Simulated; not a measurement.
**AlH3O3: what a change does to the field gradients**

Base: a COD entry (perhaps calculated rather than measured), ions relaxed with PBE at fixed cell.

```xyz
28
Lattice="5.0635 0.0000 0.0000 0.0000 5.1397 0.0000 0.0000 0.0000 7.2556" Properties=species:S:1:pos:R:3 pbc="T T T"
Al    3.8068    2.5683    0.0026
Al    1.2751    0.0015   -0.0026
Al    1.2567    5.1382    3.6252
Al    3.7884    2.5714    3.6304
H     2.3540    4.0989    1.8380
H     4.8857    3.6107    5.4176
H     2.7095    1.5290    1.7898
H     0.1778    1.0408    5.4658
H     1.4481    2.7844    3.7748
H     3.9799    4.9252    3.4808
H     3.6154    0.2146    7.1086
H     1.0836    2.3553    0.1470
H     4.6563    4.2712    1.4613
H     2.1246    3.4384    5.7943
H     0.4072    1.7013    2.1665
H     2.9389    0.8686    5.0891
O     1.8604    4.9499    1.8144
O     4.3921    2.7597    5.4412
O     3.2031    2.3800    1.8134
O     0.6714    0.1898    5.4422
O     4.6352    4.2234    3.1993
O     2.1034    3.4862    4.0563
O     0.4283    1.6535    0.4285
O     2.9601    0.9163    6.8271
O     4.6909    4.2109    0.4649
O     2.1592    3.4987    6.7907
O     0.3725    1.6410    3.1629
O     2.9043    0.9288    4.0927
```

Sites (sets of like atoms) are named by element and the number of their first atom in this list.

Level of theory: DFT, PBE, plane waves and PAW, scalar-relativistic, 420 eV cutoff, Γ-centred 4×4×3 k-points, Fermi–Dirac smearing 0.02 eV.

Gradients in 10²¹ V/m², for some of the sites:

| site | atoms | V_zz base | η base | V_zz variant | η variant |
| --- | --- | --- | --- | --- | --- |
| Al2 | 2 | 0.65 | 0.56 | 0.64 | 0.54 |
| Al4 | 4 | 0.65 | 0.56 | 0.65 | 0.55 |
| H12 | 12 | 2.82 | 0.09 | 3.14 | 0.08 |
| H13 | 13 | 2.91 | 0.09 | 2.90 | 0.09 |
| H15 | 15 | 2.91 | 0.09 | 2.91 | 0.09 |
| O17 | 17, 19 | 10.28 | 0.85 | 10.28 | 0.84 |
| O18 | 18 | 10.28 | 0.85 | 10.28 | 0.85 |
| O20 | 20 | 10.28 | 0.85 | 10.27 | 0.85 |
| O24 | 24 | 8.06 | 0.84 | 8.06 | 0.83 |
| O22 | 22 | 8.06 | 0.84 | 8.07 | 0.84 |
| O23 | 23 | 8.06 | 0.84 | 8.11 | 0.84 |
| O25 | 25 | 8.77 | 0.85 | 8.75 | 0.85 |
| O26 | 26 | 8.77 | 0.85 | 8.87 | 0.87 |
| O27 | 27 | 8.77 | 0.85 | 8.79 | 0.85 |

Question: Which change was made?
A. x and y compressed by 3 %, ions at fixed fractional positions
B. volume scaled by 0.99, ions at fixed fractional positions
C. atom 12 (H) moved by 0.05 Å along (-0.009, 0.010, 0.048) Å

Answer: C. It leaves 28 symmetry-distinct sites where the base has 7, which no other option does. The largest change of V_zz is on H12, from 2.82 to 3.14. The whole tensor moves most on O23, by 0.98 along its most changed direction. In per cent, |V_zz| changes by -1 to 0 on Al, 0 to +11 on H, 0 to +1 on O (all sites that start above 0.5). The table leaves out 10 of the 24 sites, with |V_zz| up to 8.78; their tensors move by 0.01 at most along any direction. The statements above cover all sites.

For the variant: The atoms aren't relaxed after the move (largest force 0.4 eV/Å).

Run times: 4 timed runs behind this (inputs of 28 atoms) took 32 to 94 s of wall time each, on one thread of Arm Neoverse V2. Launch command: `dft run input.yaml --threads 1 --pin off --max-ram 3072MiB --backend cpu --events-out ev --progress --plain --runs-dir out`. The hosts were shared with other jobs. The program was a development build.
